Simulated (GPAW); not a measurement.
Crystal: AgI (Iodargyrite).

```
I Ag
1.0
     4.59000    0.00000    0.00000
    -2.29500    3.97506    0.00000
     0.00000    0.00000    7.52000
I Ag
2 2
Direct
  0.33333 0.66667 0.50000
  0.66667 0.33333 0.00000
  0.33333 0.66667 0.13000
  0.66667 0.33333 0.63000
```

Base run:

- Program: GPAW 26.7.0
- Functional: PBEsol
- Potentials or basis: PAW data sets generated in the run's folder for this functional
- Cutoff: 600 eV
- Basis: pw
- k mesh: 7 × 7 × 4
- Occupations: fermi-dirac, width 0.05 eV
- Spin: no spin polarisation

Its results: band gap on the k mesh 1.24 eV, direct; pressure -0.4 GPa; largest force 0.084 eV/Å.

The run is repeated on the same cell with these changes: spin from no spin polarisation to spin-orbit coupling, no magnetisation. What comes out?

Band gap on the k mesh 0.96 eV, direct; pressure -0.4 GPa; largest force 0.084 eV/Å.

Spin-orbit coupling splits the band edges, which narrows the gap.

Caveats: spin-orbit coupling is left out, which moves the levels of the heavy elements (some runs); spin-orbit coupling was added after a scalar SCF, so levels and gaps hold it while energy, forces, pressure and moments don't (some runs); this program's spin-orbit splittings come out too wide for heavy elements (some runs).

Wall-clock times with 4 atoms in the input: PBEsol single point, 2.5 min on one thread of Arm Neoverse V2; PBEsol band structure, 6 min on one thread of AMD EPYC 7R43 (Zen 3). This isn't a like-for-like benchmark. The hosts were shared, so the times are rough.
